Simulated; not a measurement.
ZrO2 under changes of volume

One of the cells (11.730 Å³/atom); the others are scaled copies at fixed shape and fractional positions:

```
CELL_PARAMETERS angstrom
5.14870 0.00000 0.00000
0.00000 5.20230 0.00000
-0.84776 0.00000 5.25516
ATOMIC_POSITIONS crystal
Zr 0.27620 0.46030 0.70900
Zr 0.72380 0.96030 0.79100
Zr 0.72380 0.53970 0.29100
Zr 0.27620 0.03970 0.20900
O 0.06940 0.16850 0.84630
O 0.93060 0.66850 0.65370
O 0.93060 0.83150 0.15370
O 0.06940 0.33150 0.34630
O 0.44900 0.74410 0.97920
O 0.55100 0.24410 0.52080
O 0.55100 0.25590 0.02080
O 0.44900 0.75590 0.47920
```

```yaml
Program: an electronic-structure code
Functional: RPBE
Dispersion: D3(BJ)
Potentials_or_basis: built-in PAW
Cutoff: "420 eV (not typed: the program's choice for these potentials)"
k_mesh: 5 × 5 × 5
Occupations: fermi-dirac, width 0.05 eV
Spin: no spin polarisation
```

```tsv
volume (Å³/atom)	energy over the lowest point (meV/atom)	pressure (GPa)	gap on the mesh (eV)	largest force (eV/Å)
11.026	0.54	3.1	3.98	0.717
11.261	0.00	-2.3	3.90	0.580
11.495	7.08	-7.2	3.83	0.460
11.730	20.95	-11.6	3.75	0.362
11.965	40.93	-15.6	3.68	0.294
12.199	66.38	-19.1	3.60	0.269
12.434	?	?	?	?
```

Question: What does the run at 12.434 Å³/atom give?

Answer: Energy over the lowest point 96.68 meV/atom; pressure -22.2 GPa; gap on the mesh 3.53 eV; largest force 0.286 eV/Å.

Worked out: A Birch-Murnaghan fit of order 3 (a polynomial in V^(-2/3)) to the other rows has its minimum at 11.16 Å³/atom with B0 = V·E''(V) = 257 GPa and B' = 4.1 at fixed shape and positions, which overstates the stiffness. It gives 96.85 meV/atom at 12.434 Å³/atom, against the run's 96.68, and -dE/dV = -22.4 GPa, against -22.2. A straight line through the other rows of the gap, of slope -3.73 eV per unit of ln V, extrapolates to 3.53 eV, against the run's 3.53.

Energies are extrapolated to zero smearing.

Caveats: odd divisions of the mesh miss points on the zone boundary, where band edges often lie, so the gap on the mesh can be too wide; the PAW data sets come from PBE, with cores solved anew for the run's functional, which leaves a small shift of forces and pressure.

A mesh can miss the band edges. Spin-orbit coupling on Zr is left out.

Timing: 7 timed runs behind this (RPBE+D3(BJ) single point; inputs of 12 atoms) needed 8.4 to 13 s of wall time each (median 9.8 s), on 2 threads of Arm Neoverse V2. Launch command: `dft run input.yaml --threads 2 --pin off --max-ram 5120MiB --backend cpu --events-out ev --progress --plain --runs-dir out`. The hosts were shared with other jobs. The program was a development build.
